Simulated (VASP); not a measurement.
Input of a VASP 6.6.1 run:

Contents of INCAR:

```
SYSTEM = CsH
ALGO = Normal
EDIFF = 1E-6
ENCUT = 520
GGA = PE
ISIF = 2
ISMEAR = 0
LASPH = .TRUE.
LCHARG = .FALSE.
LREAL = .FALSE.
LWAVE = .FALSE.
NBANDS = 12
NELM = 60
PREC = Accurate
SIGMA = 0.1
```

KPOINTS

```
k-points
0
G
  6 6 6
  0 0 0
```

File POSCAR:

```
CsH
1.0
    0.0000000000      3.1880000000      3.1880000000
    3.1880000000      0.0000000000      3.1880000000
    3.1880000000      3.1880000000      0.0000000000
Cs H
1 1
Direct
    0.0000000000      0.0000000000      0.0000000000
    0.5000000000      0.5000000000      0.5000000000
```

Potentials or basis: VASP PAW PBE potentials, release 64 (Cs_sv, H).

The run is started by

```sh
$ cat potpaw_PBE.64/Cs_sv/POTCAR potpaw_PBE.64/H/POTCAR > POTCAR
$ mpirun -np 1 vasp_std > vasp.out
```

**Question.** What does it give for the pressure?

**Answer.** 0.3 GPa.

**Question.** Predict the band gap on the k mesh.

**Answer.** 2.31 eV, direct.

Caveat: spin-orbit coupling is left out, which moves the levels of the heavy elements. A k mesh can miss the band edges.

Timing: the PBE single point behind this (2 atoms in its input) took 14 s of wall time on one MPI rank of Intel Xeon Platinum 8488C (Sapphire Rapids). The host was shared with other jobs, which can slow a run.
